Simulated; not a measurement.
# NiO2: do energies and stresses tell the same story?

Method: DFT PBE+U+D3(BJ), scalar-relativistic, plane waves, PAW.

Settings: cutoff 420 eV, Γ-centred mesh 12×12×12 on the computed 3-atom cell, Gaussian smearing of 0.02 eV; U_eff Ni 6.20 eV on the d shells (Löwdin-orthogonalised atomic orbitals); no spin polarisation.

Relaxed cell: R-3m, a = 2.804 Å, b = 2.804 Å, c = 14.536 Å, α = 90.00°, β = 90.00°, γ = 120.00°, 3 atoms in the primitive cell. Whether it is the stable form of this composition wasn't checked.

Energies at zero smearing and pressures from the stress tensor, at volumes with shape and atoms relaxed:
| V (Å³/atom) | E − E(first) (meV/atom) | P (GPa) |
| --- | --- | --- |
| 9.680 | 0.00 | 9.26 |
| 10.010 | -15.01 | 5.56 |
| 10.340 | -23.57 | 2.94 |
| 10.670 | -27.64 | 1.15 |
| 11.000 | -28.69 | -0.01 |
| 11.330 | -27.85 | -0.74 |
| 11.660 | -25.99 | -1.14 |
| 12.100 | -22.73 | -1.30 |

Question: Check P = −dE/dV between neighbouring volumes, and get the bulk modulus from the pressures alone.

Answer: With 1 eV/Å³ = 160.2 GPa:
```
middle V (Å³/atom)  −ΔE/ΔV (GPa) mean P (GPa)
             9.845         7.286         7.410
            10.175         4.158         4.246
            10.505         1.977         2.041
            10.835         0.507         0.568
            11.165        -0.404        -0.373
            11.495        -0.905        -0.935
            11.880        -1.187        -1.217
```

The two differ by 0.12 GPa at most. The mean of two end pressures misses the average over a step by about ΔV² P″/12, up to 0.10 GPa here; with that taken off 0.06 GPa remains, from the finite cutoff, the mesh or the relaxation's tolerance. Around V = 11.000 Å³/atom, the two neighbours give B = −V ΔP/ΔV = 11.000 × 1.88 / 0.660 = 31.4 GPa, against B0 = 31.5 GPa from the Birch–Murnaghan fit of the energies, which describes these points poorly (B0' = 15.8).

A ferromagnetic start lost its moments in a first run, so spin was left out; other magnetic orders weren't tried.

Cost: 9 runs of about 5.4 core-minutes in all, on Intel Xeon 6975P-C (Granite Rapids) (shared hosts).

Energies and stresses tell the same story: both place equilibrium close to 11.000 Å³/atom and agree on a soft solid that stiffens quickly under compression. Curvature makes the mean pressure exceed the energy slope in the first five intervals, but the last two reverse the sign, so the remainder there must be numerical.

In a layered dioxide, strong covalent Ni–O bonds hold each slab together, while only dispersion and weak electrostatics act between the facing oxygen sheets. Compression therefore probably closes the gap first and meets steep oxygen–oxygen repulsion later, which would explain both the low modulus and its large pressure derivative, though the dispersion term itself may shape this response. The flattening tension at large volume suggests layers nearing separation.

The c axis of 14.536 Å looks too long, since layered nickelates are known to contract strongly between the slabs when fully delithiated; the balance of dispersion and U is a likely cause. The bulk modulus thus probably reflects an overly open gap, and says little about the stiffness of the Ni–O bonds.
